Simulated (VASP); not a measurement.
# CdO (P6_3mc) in VASP: a series of runs

The runs below take CdO through atomic charges, electron localisation function, with PBE.

Everything below comes from runs of VASP 6.6.1. Logs are shortened: lines on timing, memory, paths and dates and some standing lists are left out, and cuts for length are marked.

## Step 1: Starting point

Symmetry: P6_3mc, No. 186, hexagonal system. The conventional cell has a = 3.644 Å, b = 3.644 Å, c = 5.728 Å, α = 90.00°, β = 90.00°, γ = 120.00°. Around Cd (site symmetry 3m) lie 4 O at 2.20 to 2.22 Å. O (site symmetry 3m) has 4 Cd at 2.20 to 2.22 Å as nearest neighbours.

Measurements of this composition are mostly on another form, of space group No. 225.

## Step 2: Atomic charges, PBE

Input file INCAR:

```
PREC     = Accurate       # precision mode
ENCUT    = 520            # plane-wave cutoff, eV
EDIFF    = 1E-6           # SCF threshold, eV
ISMEAR   = 0              # smearing method
SIGMA    = 0.02           # smearing width, eV
LREAL    = F              # projectors in reciprocal space
LASPH    = T              # aspherical terms in the spheres
NELM     = 80             # most SCF steps
ALGO     = Fast           # electronic algorithm
ISIF     = 2              # what is computed and relaxed
LWAVE    = F              # write WAVECAR
LCHARG   = T              # write CHGCAR
GGA      = PE             # functional
LORBIT   = 11             # projections on sites
LELF     = T              # ELF
LVHAR    = T
```

Input file KPOINTS:

```
regular mesh
0
Gamma
  8 8 5
```

Input file POSCAR:

```
CdO
1.0
    3.6438946123      0.0000000000      0.0000000000
   -1.8219473062      3.1557053030      0.0000000000
    0.0000000000      0.0000000000      5.7284941100
Cd O
2 2
Direct
    0.3333333333      0.6666666667      0.9986615200
    0.6666666667      0.3333333333      0.4986615200
    0.3333333333      0.6666666667      0.3862384800
    0.6666666667      0.3333333333      0.8862384800
```

Potentials or basis: VASP PAW PBE potentials, release 64 (Cd, O).

Started as:

```console
cat potpaw_PBE.64/Cd/POTCAR potpaw_PBE.64/O/POTCAR > POTCAR
mpirun -np 1 vasp_std > vasp.out
```

OUTCAR:

```text
PREC = Accurate
   ENCUT = 520
   EDIFF = 1E-6
   ISMEAR = 0
   LREAL = F
   LASPH = T
   NELM = 80
   ISIF = 2
   GGA = PE
   LORBIT = 11

 ion  position               nearest neighbor table
   1  0.333  0.667  0.999-   4 2.20   4 2.20   4 2.20   3 2.22   2 3.55   2 3.55   2 3.55   2 3.55
                             2 3.55   2 3.55
   2  0.667  0.333  0.499-   3 2.20   3 2.20   3 2.20   4 2.22   1 3.55   1 3.55   1 3.55   1 3.55
                             1 3.55   1 3.55
   3  0.333  0.667  0.386-   2 2.20   2 2.20   2 2.20   1 2.22
   4  0.667  0.333  0.886-   1 2.20   1 2.20   1 2.20   2 2.22

  LATTYP: Found a hexagonal cell.
 ALAT       =     3.6438946123
 C/A-ratio  =     1.5720800735

  Lattice vectors:

 A1 = (   3.6438946123,   0.0000000000,   0.0000000000)
 A2 = (  -1.8219473062,   3.1557053030,   0.0000000000)
 A3 = (   0.0000000000,   0.0000000000,   5.7284941100)

Analysis of symmetry for initial positions (statically):
=====================================================================
 Subroutine PRICEL returns:
 Original cell was already a primitive cell.

 Routine SETGRP: Setting up the symmetry group for a
 hexagonal supercell.

 Subroutine GETGRP returns: Found 12 space group operations
 (whereof  6 operations were pure point group operations)
 out of a pool of 24 trial point group operations.

The static configuration has the point symmetry C_3v.
 The point group associated with its full space group is C_6v.

Analysis of symmetry for dynamics (positions and initial velocities):
=====================================================================
 Subroutine PRICEL returns:
 Original cell was already a primitive cell.

 Routine SETGRP: Setting up the symmetry group for a
 hexagonal supercell.

 Subroutine GETGRP returns: Found 12 space group operations
 (whereof  6 operations were pure point group operations)
 out of a pool of 24 trial point group operations.

The dynamic configuration has the point symmetry C_3v.
 The point group associated with its full space group is C_6v.

 Subroutine INISYM returns: Found 12 space group operations
 (whereof  6 operations are pure point group operations),
 and found     1 'primitive' translations

----------------------------------------------------------------------------------------

                                     Primitive cell

  volume of cell :      65.8723

  direct lattice vectors                    reciprocal lattice vectors
     3.643894612  0.000000000  0.000000000     0.274431647  0.158443185  0.000000000
    -1.821947306  3.155705303  0.000000000     0.000000000  0.316886371  0.000000000
     0.000000000  0.000000000  5.728494110     0.000000000  0.000000000  0.174565947

  length of vectors
     3.643894612  3.643894612  5.728494110     0.316886371  0.316886371  0.174565947

  position of ions in fractional coordinates (direct lattice)
     0.333333333  0.666666667  0.998661520
     0.666666667  0.333333333  0.498661520
     0.333333333  0.666666667  0.386238480
     0.666666667  0.333333333  0.886238480

  ion indices of the primitive-cell ions
   primitive index   ion index
                 1           1
                 2           2
                 3           3
                 4           4

----------------------------------------------------------------------------------------

 KPOINTS: regular mesh

Automatic generation of k-mesh.
 Grid dimensions read from file:
 generate k-points for:    8    8    5

 Generating k-lattice:

  Cartesian coordinates                     Fractional coordinates (reciprocal lattice)
     0.034303956  0.019805398  0.000000000     0.125000000  0.000000000  0.000000000
     0.000000000  0.039610796  0.000000000     0.000000000  0.125000000  0.000000000
     0.000000000  0.000000000  0.034913189     0.000000000  0.000000000  0.200000000

  Length of vectors
     0.039610796  0.039610796  0.034913189

  Shift w.r.t. Gamma in fractional coordinates (k-lattice)
     0.000000000  0.000000000  0.000000000

 Subroutine IBZKPT returns following result:
 ===========================================

 Found     30 irreducible k-points:

 Following reciprocal coordinates:
            Coordinates               Weight
  0.000000  0.000000  0.000000      1.000000
  0.125000 -0.000000  0.000000      6.000000
  0.250000 -0.000000  0.000000      6.000000
  0.375000 -0.000000  0.000000      6.000000
  0.500000 -0.000000  0.000000      3.000000
  0.125000  0.125000  0.000000      6.000000
[... 16 lines left out ...]
  0.250000 -0.000000  0.400000     12.000000
  0.375000 -0.000000  0.400000     12.000000
 [... further k-points ...]
   k-points           NKPTS =     30   k-points in BZ     NKDIM =     30   number of bands    NBANDS=     22
   number of dos      NEDOS =    301   number of ions     NIONS =      4
   total plane-waves  NPLWV =  37632
   dimension x,y,z NGX =    28 NGY =   28 NGZ =   48
   dimension x,y,z NGXF=    56 NGYF=   56 NGZF=   96
   ions per type =               2   2
   NGX,Y,Z   is equivalent  to a cutoff of  12.77, 12.77, 13.93 a.u.
   NGXF,Y,Z  is equivalent  to a cutoff of  25.55, 25.55, 27.86 a.u.
 SYSTEM =  unknown system
   PREC   = accura    normal or accurate (medium, high low for compatibility)
   ISTART =      0    job   : 0-new  1-cont  2-samecut
   ICHARG =      2    charge: 1-file 2-atom 10-const
   ISPIN  =      1    spin polarized calculation?
   LNONCOLLINEAR =      F non collinear calculations
   LSORBIT =      F    spin-orbit coupling
   LASPH  =      T    aspherical Exc in radial PAW
   ENCUT  =  520.0 eV  38.22 Ry    6.18 a.u.   6.78  6.78 10.65*2*pi/ulx,y,z
   NELM   =     80;   NELMIN=  2; NELMDL= -5     # of ELM steps
   EDIFF  = 0.1E-05   stopping-criterion for ELM
   LREAL  =      F    real-space projection
   EDIFFG = 0.1E-04   stopping-criterion for IOM
   NSW    =      0    number of steps for IOM
   IBRION =     -1    ionic relax: 0-MD 1-quasi-New 2-CG
   NFREE  =      0    steps in history (QN), initial steepest desc. (CG)
   ISIF   =      2    stress and relaxation
   ISYM   =      2    0-nonsym 1-usesym 2-fastsym
   POTIM  = 0.5000    time-step for ionic-motion
   TEBEG  =    0.0;   TEEND  =   0.0 temperature during run
   PSTRESS=    0.0 pullay stress
   NELECT =      36.0000    total number of electrons
   NUPDOWN=      -1.0000    fix difference up-down
   EMIN   =  10.00;   EMAX   =-10.00  energy-range for DOS
   EFERMI =   0.00;   METHOD = LEGACY
   ISMEAR =     0;   SIGMA  =   0.02  broadening in eV -4-tet -1-fermi 0-gaus
   EFERMI_NEDOS =   21; number of points for ismear=-14 and -15
   IALGO  =     68    algorithm
   IMIX   =      4    mixing-type and parameters
     AMIX     =   0.40;   BMIX     =  1.00
     AMIX_MAG =   1.60;   BMIX_MAG =  1.00
  volume/ion in A,a.u.               =      16.47       111.13
  Fermi-wavevector in a.u.,A,eV,Ry     =   1.338468  2.529338 24.374802  1.791497
  Thomas-Fermi vector in A             =   2.466936
   LORBIT       =     11    0 simple, 1 ext, 2 COOP (PROOUT), +10 PAW based schemes
   GGA     = PE    functional components
   LHFCALC =     F    Hartree Fock is set to
   AEXX    =    0.0000 exact exchange contribution
   IVDW    =     0    specifies the selected vdW correction
   LEPSILON=     F    determine dielectric tensor
   LRPA    =     F    only Hartree local field effects (RPA)
 non-spin polarized calculation
 RMM-DIIS sequential band-by-band and
 Gauss-broadening in eV      SIGMA  =   0.02
  energy-cutoff  :      520.00
  volume of cell :       65.87
 maximum number of plane-waves:      1791
 NGX is ok and might be reduce to    28
   NGX = 13   NGY = 13   NGZ = 21

 number of electron      36.0000006 magnetization

 Free energy of the ion-electron system (eV)
  ---------------------------------------------------
  ext. energy  EPLUGINS =         0.00000000
  ---------------------------------------------------
  free energy    TOTEN  =       -15.40692077 eV

  energy without entropy =      -15.40685022  energy(sigma->0) =      -15.40688549

 E-fermi :   0.3322     XC(G=0): -10.1082

 val. band max:        0.3322032446   @ k =   0.0000   0.0000   0.0000
 cond. band min:       1.1044630885   @ k =   0.0000   0.0000   0.2000
 fundamental gap:      0.7722598439
 Fermi energy:         0.3322037133

 k-point     1 :       0.0000    0.0000    0.0000
  band No.  band energies     occupation
      1     -16.4988      2.00000
      2     -16.2141      2.00000
      3      -6.6458      2.00000
      4      -6.6458      2.00000
      5      -6.5595      2.00000
      6      -6.4870      2.00000
[... 14 lines left out ...]
     21       7.0186      0.00000
     22      12.0100      0.00000

 k-point     2 :       0.1250   -0.0000    0.0000
  band No.  band energies     occupation
      1     -16.4631      2.00000
      2     -16.2001      2.00000
      3      -6.6381      2.00000
      4      -6.5956      2.00000
      5      -6.5012      2.00000
      6      -6.4451      2.00000
[... 14 lines left out ...]
     21       7.0932      0.00000
     22      10.5526      0.00000

 k-point     3 :       0.2500   -0.0000    0.0000
  band No.  band energies     occupation
      1     -16.3750      2.00000
      2     -16.1698      2.00000
      3      -6.5789      2.00000
      4      -6.4947      2.00000
      5      -6.3900      2.00000
      6      -6.2844      2.00000
[... 14 lines left out ...]
     21       7.3079      0.00000
     22       8.6975      0.00000
[... 476 lines left out ...]
 k-point    23 :       0.2500   -0.0000    0.4000
  band No.  band energies     occupation
      1     -16.2969      2.00000
      2     -16.2333      2.00000
      3      -6.5405      2.00000
      4      -6.4882      2.00000
      5      -6.4192      2.00000
      6      -6.3386      2.00000
[... 14 lines left out ...]
     21       8.3407      0.00000
     22       8.9418      0.00000

 k-point    24 :       0.3750   -0.0000    0.4000
  band No.  band energies     occupation
      1     -16.2266      2.00000
      2     -16.1860      2.00000
      3      -6.5495      2.00000
      4      -6.4648      2.00000
      5      -6.3021      2.00000
      6      -6.1767      2.00000
[... 14 lines left out ...]
     21       7.4136      0.00000
     22       7.7633      0.00000

 [... further k-points ...]

------------------------ aborting loop because EDIFF is reached ----------------------------------------

  FORCE on cell =-STRESS in cart. coord.  units (eV):
  Direction    XX          YY          ZZ          XY          YZ          ZX
  --------------------------------------------------------------------------------------
  -------------------------------------------------------------------------------------
  Total        1.5656069      1.5656069      1.5070486     -0.0000000     -0.0000000      0.0000000
  in kB       38.0794423     38.0794423     36.6551614     -0.0000000     -0.0000000      0.0000000
  external PRESSURE =      37.6046820 kB  Pullay stress =       0.0000000 kB

 VOLUME and BASIS-vectors are now :
 -----------------------------------------------------------------------------
  energy-cutoff  :      520.00
  volume of cell :       65.87
      direct lattice vectors                 reciprocal lattice vectors
     3.643894612  0.000000000  0.000000000     0.274431647  0.158443185  0.000000000
    -1.821947306  3.155705303  0.000000000     0.000000000  0.316886371  0.000000000
     0.000000000  0.000000000  5.728494110     0.000000000  0.000000000  0.174565947

 POSITION                                       TOTAL-FORCE (eV/Angst)
 -----------------------------------------------------------------------------------
     -0.00000      2.10380      5.72083         0.000000     -0.000000     -0.010192
      1.82195      1.05190      2.85658        -0.000000      0.000000     -0.010192
     -0.00000      2.10380      2.21256         0.000000     -0.000000      0.010192
      1.82195      1.05190      5.07681        -0.000000      0.000000      0.010192
 -----------------------------------------------------------------------------------
    total drift:                               -0.000000      0.000000     -0.000661

  FREE ENERGIE OF THE ION-ELECTRON SYSTEM (eV)
  ---------------------------------------------------
  free  energy   TOTEN  =       -15.4069207656 eV

  energy  without entropy=      -15.4068502203  energy(sigma->0) =      -15.40688549

 total charge

# of ion       s       p       d       tot
------------------------------------------
    1        0.364   0.291   9.631  10.286
    2        0.364   0.291   9.631  10.286
    3        1.563   3.371   0.000   4.933
    4        1.563   3.371   0.000   4.933
--------------------------------------------------
tot          3.854   7.323  19.262  30.439
```

It took 20 s on 1 thread of Intel Xeon 6975P-C (Granite Rapids), shared host; peak memory 0.2 GiB.

What came out:

```yaml
Free_energy: -15.4069 eV
Pressure: 3.8 GPa
Largest_force: 0.010 eV/Å
Band_gap_on_the_k_mesh: none (metal or under the smearing width)
Valence_electrons_inside_the_program's_atomic_spheres: Cd 10.29; O 4.93
```

Forces in eV/Å, atoms in the order of the input:
```
Cd   0.000  0.000 -0.010
Cd   0.000  0.000 -0.010
O    0.000  0.000  0.010
O    0.000  0.000  0.010
```

Stress tensor (GPa, compression positive):
```
3.81 0.00 0.00
0.00 3.81 0.00
0.00 0.00 3.67
```

Levels at points of the mesh, in eV from the Fermi level:
```tsv
k point	band 14	band 15	band 16	band 17	band 18	band 19	band 20	band 21	band 22
(0.00, 0.00, 0.00)	-0.64	-0.64	-0.21	-0.08	0.00	0.00	4.04	6.69	11.68
(0.50, 0.00, 0.00)	-3.08	-2.26	-1.82	-0.97	-0.74	4.36	5.73	7.09	7.11
```

(Part 1 of 2 ends here.)
